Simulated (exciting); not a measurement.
Set up this calculation in exciting sodium, as an ASE script.

```yaml
Task: optical spectrum
Functional: BLYP
Potentials_or_basis: all-electron LAPW+lo, shipped species files, valence relativity iora*
rgkmax: 6.8
k_mesh: 9 × 9 × 9, shifted
Occupations: fermi-dirac, width 0.05 eV
Spin: no spin polarisation
outputlevel: high
Top_of_the_spectrum_Ha: 0.8 Ha
Broadening_Ha: 0.007 Ha
gmaxvr_cutoff_of_density_and_potential: 14 1/bohr
lmaxapw_and_lmaxmat: 10
lmaxvr: 8
nempty: 32
Valence_relativity: iora*
epsengy: 1e-05 Ha
epspot: 1e-05 Ha
maxscl: 60
Muffin-tin_radii: Rh 2.3, Al 2.0 bohr
```

The structure of AlRh lies in AlRh.cif:

```cif
data_AlRh
_cell_length_a 2.97732247
_cell_length_b 2.97732247
_cell_length_c 2.97732247
_cell_angle_alpha 90.00000000
_cell_angle_beta 90.00000000
_cell_angle_gamma 90.00000000
_space_group_name_H-M_alt 'Pm-3m'
_space_group_name_Hall '-P 4 2 3'
_space_group_IT_number 221
loop_
_space_group_symop_operation_xyz
'x,y,z'
'-x,-y,-z'
'-y,x,z'
'y,-x,-z'
'-x,-y,z'
'x,y,-z'
'y,-x,z'
'-y,x,-z'
'x,-y,-z'
'-x,y,z'
'-y,-x,-z'
'y,x,z'
'-x,y,-z'
'x,-y,z'
'y,x,-z'
'-y,-x,z'
'z,x,y'
'-z,-x,-y'
'z,-y,x'
'-z,y,-x'
'z,-x,-y'
'-z,x,y'
'z,y,-x'
'-z,-y,x'
'-z,x,-y'
'z,-x,y'
'-z,-y,-x'
'z,y,x'
'-z,-x,y'
'z,x,-y'
'-z,y,x'
'z,-y,-x'
'y,z,x'
'-y,-z,-x'
'x,z,-y'
'-x,-z,y'
'-y,z,-x'
'y,-z,x'
'-x,z,y'
'x,-z,-y'
'-y,-z,x'
'y,z,-x'
'-x,-z,-y'
'x,z,y'
'y,-z,-x'
'-y,z,x'
'x,-z,y'
'-x,z,-y'
loop_
_atom_site_label
_atom_site_type_symbol
_atom_site_symmetry_multiplicity
_atom_site_Wyckoff_symbol
_atom_site_fract_x
_atom_site_fract_y
_atom_site_fract_z
_atom_site_occupancy
Rh1 Rh 1 b 0.5000000000 0.5000000000 0.5000000000 1
Al1 Al 1 a 0.0000000000 0.0000000000 0.0000000000 1
```

The cell comes from a database or a generator and needn't be the stable form of this composition.

One way to write it, as run:

run_exciting.py

```python
import subprocess
import xml.etree.ElementTree as ET
from ase.io import read
from ase.units import Bohr

atoms = read("AlRh.cif")
import spglib
from ase import Atoms
cell, positions, numbers = spglib.find_primitive((atoms.cell[:], atoms.get_scaled_positions(), atoms.numbers), symprec=1e-5)
atoms = Atoms(numbers, cell=cell, scaled_positions=positions, pbc=True)
rmt = {'Rh': 2.3, 'Al': 2.0}  # bohr
tasks = """
<groundstate do="fromscratch" ngridk="9 9 9" rgkmax="6.8" gmaxvr="14" lmaxapw="10" lmaxmat="10" lmaxvr="8" stype="Fermi Dirac" swidth="0.00183747" nempty="32" ValenceRelativity="iora*" epsengy="1e-05" epspot="1e-05" maxscl="60" outputlevel="high" vkloff="0.5 0.5 0.5">
  <libxc exchange="XC_GGA_X_B88" correlation="XC_GGA_C_LYP"/>
</groundstate>
<properties>
  <momentummatrix/>
  <dielmat intraband="false" wmax="0.8" wgrid="200" swidth="0.007" tevout="true">
    <epscomp>1 1</epscomp>
    <epscomp>2 2</epscomp>
    <epscomp>3 3</epscomp>
  </dielmat>
</properties>
"""

root = ET.Element("input")
ET.SubElement(root, "title").text = "AlRh"
structure = ET.SubElement(root, "structure", speciespath="./", tshift="false")
crystal = ET.SubElement(structure, "crystal", scale="1.0")
for vector in atoms.cell / Bohr:
    ET.SubElement(crystal, "basevect").text = " ".join(f"{x:.12f}" for x in vector)
symbols = atoms.get_chemical_symbols()
for element in dict.fromkeys(symbols):
    species = ET.SubElement(structure, "species", speciesfile=element + ".xml", rmt=str(rmt[element]))
    for symbol, position in zip(symbols, atoms.get_scaled_positions(wrap=False)):
        if symbol == element:
            ET.SubElement(species, "atom", coord=" ".join(f"{x:.12f}" for x in position))
root.extend(ET.fromstring("<tasks>" + tasks + "</tasks>"))
ET.indent(root)
ET.ElementTree(root).write("input.xml")
subprocess.run(["exciting_smp"], check=True)
```

Potentials or basis: all-electron LAPW+lo, shipped species files, valence relativity iora*.

Launch:

```console
$ OMP_NUM_THREADS=1 python run_exciting.py
```

It gave:

```
All electrons inside the program's atomic spheres : Rh 43.38; Al 10.96 (radii Rh 2.3, Al 2.0 bohr)
```

Caveat: the intraband (Drude) term of the metal is left out; spectra need much finer meshes, so this one isn't converged; independent-particle spectra lack excitons.

Wall time 39 s on 1 thread of Intel(R) Xeon(R) Platinum 8375C CPU @ 2.90GHz (Ice Lake), on a shared host, peak memory 0.38 GiB.
